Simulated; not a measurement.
A run of the program is set up as follows.

File input.yaml:

```yaml
crystal:
  lattice:
    - [0.0, 2.223, 2.223]
    - [2.223, 0.0, 2.223]
    - [2.223, 2.223, 0.0]
  atoms:
    - { symbol: Ta, position: [0.0, 0.0, 0.0], spin: 0.47 }
    - { symbol: C, position: [0.5, 0.5, 0.5] }
kpoints:
  mp_grid: { grid: [8, 8, 8] }
scf:
  occupations: { method: fermi_dirac, width: 0.15 }
hamiltonian:
  xc: pbe
  pseudopotentials: { kind: all_electron, lapw: { basis_error: 0.001 } }
magnetization:
  spin_polarized: true
output:
  forces: true
  stress: true
elastic:
  mode: clamped_ion
  stencil: two_point
```

Potentials or basis: all-electron LAPW, scalar-relativistic.

Launch:

```sh
$ dft run input.yaml --threads 1 --pin off --max-ram 2560MiB --backend cpu --events-out ev --progress --plain --runs-dir out
```

What does it give for the clamped-ion elastic constants C11, C12, C44?

770, 138, 191 GPa.

What does it give for the Voigt bulk modulus?

349 GPa.

What does it give for the pressure?

6.8 GPa.

Elastic tensor in Voigt notation (GPa, ions clamped, in the Cartesian axes of the cell as first typed):
```
770 138 138   0   0   0
138 770 138   0   0   0
138 138 770   0   0   0
  0   0   0 191   0   0
  0   0   0   0 191   0
  0   0   0   0   0 191
```

Caveat: the cell is more than 3 GPa from zero pressure, which shifts response properties; the program listed the state as in doubt; elastic constants of metals need much finer meshes, so these are rough. Spin-orbit coupling is left out, which matters for the levels of Ta.

Run time: the PBE elastic-constant run behind this (2 atoms in its input) took 2.2 min (wall time) on one thread of Intel Xeon Platinum 8488C (Sapphire Rapids), with a peak memory of 0.67 GiB. The host was shared, and the program was a development build.
